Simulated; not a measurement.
**SnSeS: a single-point run**

The task is a single-point run on SnSeS. The structure is shown as the input types it.

Computed with an electronic-structure code (DFT, PBE, all-electron PAW with datasets made for the crystal, scalar-relativistic, unless a step's input says otherwise).

1 further run of the same task is left out (it didn't finish).

## (1) The structure to begin with

The structure is monoclinic, space group Cm (No. 8). Conventional cell: a = 6.513 Å, b = 3.760 Å, c = 6.364 Å, α = 90.00°, β = 90.00°, γ = 90.00°. Sn (site symmetry m) has 3 S at 2.14 to 2.67 Å and 3 Se at 2.70 to 2.93 Å as nearest neighbours. Se (site symmetry m) has 3 Sn at 2.70 to 2.93 Å as nearest neighbours. S (site symmetry m) has 3 Sn at 2.14 to 2.67 Å as nearest neighbours.

Coordinates:

```
Sn Se S
1.0
     3.76020    0.00000    0.00000
    -1.88010    3.25643    0.00000
     0.00000    0.00000    6.36403
Sn Se S
1 1 1
Direct
  0.27333 0.63667 0.02808
  0.00000 0.00000 0.75771
  0.72667 0.36333 0.21421
```

## (2) The calculation

The input, input.yaml:

```yaml
crystal:
  lattice:
    - [3.76020271, 0.0, 0.0]
    - [-1.880101355, 3.2564310702, 0.0]
    - [0.0, 0.0, 6.36402501]
  atoms:
    - { symbol: Sn, position: [0.2733333333, 0.6366666667, 0.0280759232] }
    - { symbol: Se, position: [0.0, 0.0, 0.7577104] }
    - { symbol: S, position: [0.7266666667, 0.3633333333, 0.2142146768] }
kpoints:
  mp_grid: { grid: [1, 1, 1] }
scf:
  occupations: { method: fermi_dirac, width: 0.03 }
  max_iter: 50
hamiltonian:
  xc: pbe
  pseudopotentials: { kind: all_electron, datasets: crystal }
output:
  forces: true
  stress: true
  eigenvalues: true
  efg: { contact_densities: true }
```

Command:

```sh
$ dft run input.yaml --threads 1 --pin off --max-ram 3072MiB --backend cpu --events-out ev --progress --plain --runs-dir out
```

What it wrote, cut to the lines that bear on the results:

```text
[...]
Sn: output.efg is read without spin–orbit coupling, which moves field gradients at and beside such atoms by some per cent and up to a factor of two; PAW files take it under magnetization.noncollinear and magnetization.spin_orbit
[...]
Pseudopotentials: kind: all_electron
Pseudopotential: Sn, paw, valence charge 22, recommended cutoff 300 eV (normal), Koelling and Harmon's equation, gaussian nucleus
Pseudopotential: Se, paw, valence charge 6, recommended cutoff 300 eV (normal), Koelling and Harmon's equation, gaussian nucleus
Pseudopotential: S, paw, valence charge 6, recommended cutoff 300 eV (normal), Koelling and Harmon's equation, gaussian nucleus
Functional definition: PBE
[...]
Crystal: 3 atoms, lattice volume = 77.926 Å³
Basis set: ecut = 300 eV, 905 PW (Γ), exchange–correlation on 48×48×72 points (8 copies of the dense FFT grid, shifted against one another)
Bands: 17, of which v1, the nominal top of the filled ones, is band 13 counted from 1 (12 counted from 0)
Symmetry: 2 space group operations
Space group: Cm (ITA 8), of the structure as read, at distance tolerance 4.3e-5 Å
k-points: 1
[...]
SCF iter   1: F=—  HF=-245066.285190 eV  |F-HF|=—  |Δ(HF+E_count)|=         —  Δρ=7.83e-2  dr2=7.57e0  ethr=2.87e-2  ⟨swp⟩=2.0  Hψ=87  notcnv=0
[...]
In the spheres:  the bands' charges fall short by 4.5e-7 e at most (sound up to 1e-3), those of shells solved beside the bands by 1.0e-7 e (sound up to 5e-4)
Fermi energy:    9.162863 eV
[...]
  The terms above E_closure are by the made datasets' own strengths, without shells solved beside the bands.
--- Forces (eV/Å), atoms counted from 1 ---
  atom   1  Sn     3.60973371     2.08408073    -4.26100835
  atom   2  Se     0.45848950     0.26470904     0.59944505
  atom   3  S     -4.06828104    -2.34882315     3.66168956
[...]
--- Stress (GPa, compression-positive) ---
       48.770021       1.777480     -10.672116
        1.777480      46.717564      -6.161549
      -10.672116      -6.161549      18.994173
  P = ⅓ Tr σ = 38.1606 GPa (381.606 kbar)
  It holds what live shells' own plane waves past their cutoff add
--- PAW observables at the nuclei: V_zz in 10²¹ V/m², potentials from the cell's mean, atoms counted from 1 ---
  atom   1  Sn V_zz =   -52.505398   η = 0.9222   by run symmetry: allowed
            electrostatic potential = -8168.279854 V   contact ρ = 1236189.133915 e/Å³
  atom   2  Se V_zz =   +68.244607   η = 0.4759   by run symmetry: allowed
            electrostatic potential = -4711.480073 V   contact ρ = 262915.788661 e/Å³
  atom   3  S  V_zz =   -15.125750   η = 0.7121   by run symmetry: allowed
            electrostatic potential = -1636.084666 V   contact ρ = 19766.261518 e/Å³
--- Band table (eV) ---
  k-point 0: bands = ["-14.0384", "-13.9910", "-13.9494", "-13.8698", "-13.8129", "-5.5773", "-3.2399", "2.8818", "6.5091", "7.9908", "8.3112", "8.3743", "9.0047", "9.3210", "11.5624"]
```

Wall time 7 s (1 thread of Intel Xeon Platinum 8488C (Sapphire Rapids), shared host); peak memory 0.6 GiB.

## (3) Can this be trusted?

The run converged and reported no error, with warnings (crystal datasets made, gradients without spin orbit). It gives a pressure of 38 GPa and a largest force of 6.0 eV/Å, which is large; a structure far from rest gives such values too, whatever the setting.

The suspect setting: kpoints.mp_grid.grid is [1, 1, 1]. The zone is sampled at a single point, which suits only large cells or molecules.

To check: set kpoints.mp_grid.grid to [7, 7, 4].

## (4) Second run, to compare

Besides the cure, the input differs in scf.max_iter.

input.yaml: that of step 2 with these lines changed.

```diff
@@ -10,6 +10,5 @@
 kpoints:
-  mp_grid: { grid: [1, 1, 1] }
+  mp_grid: { grid: [7, 7, 4] }
 scf:
   occupations: { method: fermi_dirac, width: 0.03 }
-  max_iter: 50
 hamiltonian:
```

Command:

```sh
$ dft run input.yaml --threads 1 --pin off --max-ram 3072MiB --backend cpu --events-out ev --progress --plain --runs-dir out
```

From the output:

```text
[...]
Basis set: ecut = 300 eV, 905 PW (Γ), exchange–correlation on 48×48×72 points (8 copies of the dense FFT grid, shifted against one another)
[...]
k-points: 60 of 196 (time reversal used)
[...]
SCF iter   1: F=—  HF=-245078.192689 eV  |F-HF|=—  |Δ(HF+E_count)|=         —  Δρ=3.80e-2  dr2=1.78e0  ethr=6.61e-3  ⟨swp⟩=3.5  Hψ=5485  notcnv=0
preconditioner: auto → Resta (q_TF=auto, 2.272 Å⁻¹)  ε∞=2.9  [insulator: Δε(μ)=0.739 eV  Ē_g=15.668 eV  σ=0.030 eV  W_gap=1.00  n_scr=22 (ndim 8)  ℏωp=21.4 eV  f_vac=0.029  D(μ)=0.00/eV (n_scr^D=0)  ε∞_Penn≈2.9]
SCF iter   2: F=—  HF=-245077.702257 eV  |F-HF|=—  |Δ(HF+E_count)|=   4.90e-1  Δρ=1.64e-2  dr2=2.23e-1  ethr=6.61e-3  ⟨swp⟩=3.0  Hψ=2309  notcnv=0
[...]
SCF iter   8: F=—  HF=-245077.666852 eV  |F-HF|=—  |Δ(HF+E_count)|=   1.36e-5  Δρ=1.75e-5  dr2=2.91e-7  ethr=4.90e-8  ⟨swp⟩=3.0  Hψ=2160  notcnv=0
SCF iter   9: F=-245077.666853 eV  HF=-245077.666853 eV  |F-HF|=1.94e-8  |Δ(HF+E_count)|=   7.37e-7  Δρ=5.31e-6  dr2=3.70e-8  ethr=1.12e-9  ⟨swp⟩=3.1  Hψ=2515  notcnv=0
[...]
SCF converged after 9 iterations
Free energy (F): -245077.666847 eV
[...]
E sigma→0 (E₀):  -245077.666740 eV
[...]
Fermi energy:    8.658295 eV
[...]
  P = ⅓ Tr σ = 9.8310 GPa (98.310 kbar)
[...]
```

Run time: 21 s. Hardware: 1 thread of Intel Xeon Platinum 8488C (Sapphire Rapids), shared host; peak memory 0.93 GiB.

| run | ending | energy change | pressure (GPa) | gap (eV) | force (eV/Å) | cycles | time |
| --- | --- | --- | --- | --- | --- | --- | --- |
| first try | converged | +4.51 eV/atom | 38.2 | 0.32 | 5.96 | 14 | 7 s |
| second try | converged | 0 | 9.8 | 0.24 | 6.79 | 9 | 21 s |

## (5) Results

| quantity | value |
| --- | --- |
| first try | converged, 14 SCF cycles |
| fault in the input | one k-point |
| second try | converged, 9 SCF cycles |
| total energy | -245077.6668 eV |
| pressure | 9.83 GPa |
| gap on the mesh | 0.24 eV |
| largest force | 6.786 eV/Å |

**Reading.** Both runs converge, but the first lies +4.51 eV/atom from the second; on mending, the pressure goes from 38.2 to 9.8 GPa, the gap on the mesh goes from 0.32 to 0.24 eV, the largest force goes from 5.96 to 6.79 eV/Å. The second, on usual settings, is the one to trust of the two, though its own convergence isn't tested here. The largest force in the second run is 6.786 eV/Å, so the atoms are not at their relaxed places.
